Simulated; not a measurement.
# Relaxation of SrZn2Sb2

These are results of DFT r2SCAN, scalar-relativistic, plane waves, PAW, not measurements. (500 eV cutoff, 12×12×6 k-mesh, Gaussian smearing of 0.10 eV, no spin polarisation)

What was changed: biaxial strain in the a-b plane, c and atoms relaxed: +6.0 %.

Command:

```bash
dft run input.yaml --threads 1 --pin off --max-ram 2560MiB --backend cpu --events-out ev --progress --plain --runs-dir out
```

Input:

```yaml
crystal:
  lattice:
    - [4.777316247, 0.0, 0.0]
    - [-2.3886581235, 4.1372772318, 0.0]
    - [0.0, 0.0, 7.4585869952]
  atoms:
    - { symbol: Sr, position: [0.0, 0.0, 0.0] }
    - { symbol: Zn, position: [0.3333333333, 0.6666666667, 0.6390949667] }
    - { symbol: Zn, position: [0.6666666667, 0.3333333333, 0.3609050333] }
    - { symbol: Sb, position: [0.3333333333, 0.6666666667, 0.2718508877] }
    - { symbol: Sb, position: [0.6666666667, 0.3333333333, 0.7281491123] }
basis:
  ecutwfc: 500
kpoints:
  mp_grid: { grid: [12, 12, 6] }
hamiltonian:
  xc: r2scan
scf:
  occupations: { method: gaussian, width: 0.1 }
output:
  forces: true
  stress: true
  eigenvalues: true
relax:
  adjacent_minimum: "off"
  f_tol: 0.008
  max_steps: 40
  cell: { stress_tol: 0.015, fix: [a, b, gamma] }
```

F is the free energy. Steps run on the plane waves of an earlier cell, but the last one, and at times one on the way, on a freshly chosen basis, so a repeated geometry can differ a little in energy. The held parts of the cell keep their stress, so P needn't end at zero.

Steps:

```tsv
step	F − F(1) (eV)	largest force component (eV/Å)	V (Å³/atom)	P (GPa)
1	0.0000	0.028	29.484	-3.20
2	-0.0017	0.015	29.325	-3.02
3	-0.0019	0.003	29.273	-2.97
4	-0.0018	0.003	29.273	-2.97
```

Relaxed structure:

```xyz
5
Lattice="4.7773 0.0000 0.0000 -2.3887 4.1373 0.0000 0.0000 0.0000 7.4053" Properties=species:S:1:pos:R:3 pbc="T T T"
Sr    0.0000    0.0000    0.0000
Zn    0.0000    2.7582    4.7534
Zn    2.3887    1.3791    2.6519
Sb    0.0000    2.7582    2.0152
Sb    2.3887    1.3791    5.3901
```

It takes space group P-3m1 (No. 164, trigonal). Conventional cell: a = 4.777 Å, b = 4.777 Å, c = 7.405 Å, α = 90.00°, β = 90.00°, γ = 120.00°. Sr (site symmetry -3m) is surrounded by 6 Sb at 3.42 Å and 6 Zn at 3.83 Å. Around Zn (site symmetry 3m) lie 4 Sb at 2.74 to 2.83 Å. Sb (site symmetry 3m) is surrounded by 4 Zn at 2.74 to 2.83 Å.

The run converged. It took 2.2 min on 1 thread of Oxide Virtual Turin-like Processor (Zen 5), on a shared host, peak memory 1.1 GiB.